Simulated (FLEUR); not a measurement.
# TiRh (P4/mmm) in FLEUR: a series of runs, part 2 of 2

FLEUR MaX-R8.1 (later development tree). Earlier steps stand in the parts before.

**5. Equation of state, SCAN, 14.95 Å³/atom**

Changes to inp.xml since step 4:

```diff
@@ -27,3 +27,3 @@
       <xi:include xmlns:xi="http://www.w3.org/2001/XInclude" href="sym.xml"> </xi:include>
-      <bulkLattice scale="0.9864848297">
+      <bulkLattice scale="1.0000000000">
          <bravaisMatrix>
```

Run with:

```console
$ inpgen -f crystal.txt -profile fastHighL
$ # inp.xml edited to the form shown
$ fleur_MPI
```

Run time: 95 s. Hardware: 1 thread of Arm Neoverse V2, shared host; peak memory 0.09 GiB.

The run converged. Its results:

- Free energy: -153470.1708 eV
- Band gap on the k mesh: none (metal or under the smearing width)
- Valence electrons inside the program's atomic spheres: Rh 15.84; Ti 9.64 (radii Rh 2.47, Ti 2.1 bohr)

Caveat: the meta-GGA is that of a development version, with a GGA for the radial functions and cores and without core tails.

**6. Equation of state, SCAN, 15.55 Å³/atom (volume scaled by 1.04)**

Changes to inp.xml since step 5:

```diff
@@ -27,3 +27,3 @@
       <xi:include xmlns:xi="http://www.w3.org/2001/XInclude" href="sym.xml"> </xi:include>
-      <bulkLattice scale="1.0000000000">
+      <bulkLattice scale="1.0131594038">
          <bravaisMatrix>
```

Potentials or basis: all-electron, FLAPW.

Run with:

```console
$ inpgen -f crystal.txt -profile fastHighL
$ # inp.xml edited to the form shown
$ fleur_MPI
```

It took 1.8 min on 1 thread of Arm Neoverse V2, shared host; peak memory 0.1 GiB.

It converged, with:

| Property | Result |
| --- | --- |
| Free energy | -153470.1045 eV |
| Band gap on the k mesh | none (metal or under the smearing width) |
| Valence electrons inside the program's atomic spheres | Rh 15.78; Ti 9.60 (radii Rh 2.47, Ti 2.1 bohr) |

Caveat: the meta-GGA is that of a development version, with a GGA for the radial functions and cores and without core tails.

**7. Equation of state, SCAN, 15.85 Å³/atom (volume scaled by 1.06)**

Changes to inp.xml since step 6:

```diff
@@ -27,3 +27,3 @@
       <xi:include xmlns:xi="http://www.w3.org/2001/XInclude" href="sym.xml"> </xi:include>
-      <bulkLattice scale="1.0131594038">
+      <bulkLattice scale="1.0196128224">
          <bravaisMatrix>
```

Run with:

```console
$ inpgen -f crystal.txt -profile fastHighL
$ # inp.xml edited to the form shown
$ fleur_MPI
```

Wall time 1.8 min (1 thread of Arm Neoverse V2, shared host); peak memory 0.1 GiB.

Results (log left out):

* Free energy: -153470.0535 eV
* Band gap on the k mesh: none (metal or under the smearing width)
* Valence electrons inside the program's atomic spheres: Rh 15.75; Ti 9.58 (radii Rh 2.47, Ti 2.1 bohr)

Caveat: the meta-GGA is that of a development version, with a GGA for the radial functions and cores and without core tails.

**8. Equation of state, SCAN**

Potentials or basis: all-electron, FLAPW.

This step only gathers the single runs of the series.

What came out:

```yaml
Equilibrium_volume: 14.57 Å³/atom
Bulk_modulus_at_fixed_shape_and_positions: 215 GPa
```

Energy against volume, from the lowest point:
```
volume (Å³/atom)  energy (meV/atom)
          14.057              10.72
          14.356               0.00
          14.955               4.48
          15.553              37.64
          15.852              63.14
```

Caveat: the meta-GGA is that of a development version, with a GGA for the radial functions and cores and without core tails; the cell was scaled at fixed shape and fractional positions, which overstates the stiffness of a crystal with free parameters, most of all of layers and chains.
